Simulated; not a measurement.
# Convergence of Al₂O₃ with the plane-wave cutoff

The calculation used DFT PBE, scalar-relativistic, plane waves, PAW.

```xyz
5
Lattice="1.4526 0.8588 5.7110 -1.5586 0.8021 5.7471 -0.1021 -1.7433 5.7415" Properties=species:S:1:pos:R:3 pbc="T T T"
Al   -0.1720   -0.1616   13.8463
Al   -0.0285   -0.0108    5.3017
O    -0.2311   -0.0028   16.6517
O    -0.1305   -0.0028    7.1972
O    -0.0749   -0.1258    3.5071
```

The Γ-centred k-mesh is 10×10×10. The occupation rule is Gaussian smearing, 0.02 eV, the spin treatment is unpolarised and the valence charge of the PAW sets is Al 3, O 6.

The atoms stay fixed while the plane-wave cutoff is varied. ΔE is the energy extrapolated to zero smearing, less that of the reference run (600 eV). The cell was strained and its atoms displaced at random, so that forces don't vanish. Pressure is positive in compression and holds a correction for the finite cutoff (Pulay stress).

Times are rough; the reference took 51 s on 1 thread of Intel(R) Xeon(R) Processor @ 2.70GHz (shared host), peak memory 0.88 GiB.

| cutoff (eV) | ΔE (meV/atom) | P (GPa) | largest change of a force component (eV/Å) | gap on mesh (eV) | plane waves at Γ | wall time (s) |
| --- | --- | --- | --- | --- | --- | --- |
| 200 | 4005 | 25.56 | 1.032 | 3.375 | 287 | 12 |
| 250 | 1118 | 16.19 | 0.440 | 3.926 | 401 | 19 |
| 300 | 276 | 14.01 | 0.149 | 4.017 | 535 | 18 |
| 350 | 57.6 | 14.02 | 0.028 | 4.035 | 663 | 20 |
| 420 | 3.56 | 14.22 | 0.002 | 4.051 | 845 | 32 |
| 600 | 0.00 | 14.23 | 0.000 | 4.052 | 1461 | 51 |

This form isn't the usual stable structure of the compound.

7 further runs of this set didn't finish or converge.